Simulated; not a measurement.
# AlAs: pressure against volume

The task here is to estimate one member of a computed series from the others.

Method: DFT PBEsol, scalar-relativistic.

### The starting structure

It takes space group F-43m (No. 216, cubic). The conventional cell has a = 5.661 Å, b = 5.661 Å, c = 5.661 Å, α = 90.00°, β = 90.00°, γ = 90.00°. Al (site symmetry -43m) has 4 As at 2.45 Å as nearest neighbours. As (site symmetry -43m) is surrounded by 4 Al at 2.45 Å.

Coordinates:

```xyz
2
Lattice="0.0000 2.8304 2.8304 2.8304 0.0000 2.8304 2.8304 2.8304 0.0000" Properties=species:S:1:pos:R:3 pbc="T T T"
Al    0.0000    0.0000    0.0000
As    4.2456    4.2456    4.2456
```

Atoms are numbered in the order of the input: Al1, As2.

The first run:

The input, input.yaml:

```yaml
crystal:
  lattice:
    - [0.0, 2.7921466621, 2.7921466621]
    - [2.7921466621, 0.0, 2.7921466621]
    - [2.7921466621, 2.7921466621, 0.0]
  atoms:
    - { symbol: Al, position: [0.0, 0.0, 0.0] }
    - { symbol: As, position: [0.75, 0.75, 0.75] }
kpoints:
  mp_grid: { grid: [10, 10, 10] }
  band_path:
    path:
      - [0.0, 0.0, 0.0]
      - [-0.5, -0.5, 0.0]
      - [-0.375, -0.375, 0.25]
      - [-0.375, 0.0, 0.375]
      - [0.0, 0.0, 0.0]
      - [0.0, 0.0, 0.5]
      - [-0.5, -0.25, 0.25]
      - [-0.5, -0.5, 0.0]
    npoints: 5
scf:
  occupations: { method: fermi_dirac, width: 0.05 }
hamiltonian:
  xc: pbesol
  pseudopotentials: { kind: all_electron, lapw: { basis_error: 0.0005 } }
output:
  forces: true
  stress: true
  eigenvalues: true
```

Command:

```sh
$ dft run input.yaml --threads 1 --pin off --max-ram 3072MiB --backend cpu --events-out ev --progress --plain --runs-dir out
```

Steps of the session up to this table: Volume × 0.96, LAPW; Volume × 0.96, PAW; Volume × 0.96, crystal datasets; Volume × 0.99, LAPW; Volume × 0.99, PAW; Volume × 0.99, crystal datasets; Volume × 1.02, LAPW; Volume × 1.02, PAW; Volume × 1.02, crystal datasets; Volume × 1.06, LAPW; Volume × 1.06, PAW; Volume × 1.06, crystal datasets.

One table of the session follows, with a row left open; its other results are not shown here.

It belongs to the step «The equation of state». 

| method | volume (Å³/atom) | gap on the k mesh (eV) |
| --- | --- | --- |
| LAPW | 21.768 | 1.26 |
| LAPW | 22.448 | 1.31 |
| LAPW | 23.128 | 1.36 |
| LAPW | 24.035 | 1.42 |
| PAW | 21.768 | 1.26 |
| PAW | 22.448 | 1.31 |
| PAW | 23.128 | 1.36 |
| PAW | 24.035 | ? |
| crystal datasets | 21.768 | 1.26 |
| crystal datasets | 22.448 | 1.31 |
| crystal datasets | 23.128 | 1.36 |
| crystal datasets | 24.035 | 1.42 |

Estimate the missing values for PAW, 24.035.

**Answer.** gap on the k mesh (eV): 1.43. In the column «gap on the k mesh (eV)» it is the highest.

Limits of these values: Warnings in the runs' records: crystal datasets made.

Timing: 12 timed runs behind this (inputs of 2 atoms) took 4.1 to 23 s of wall time each (median 5.9 s), on one thread of Arm Neoverse V1. The hosts were shared with other jobs. The program was a development build.
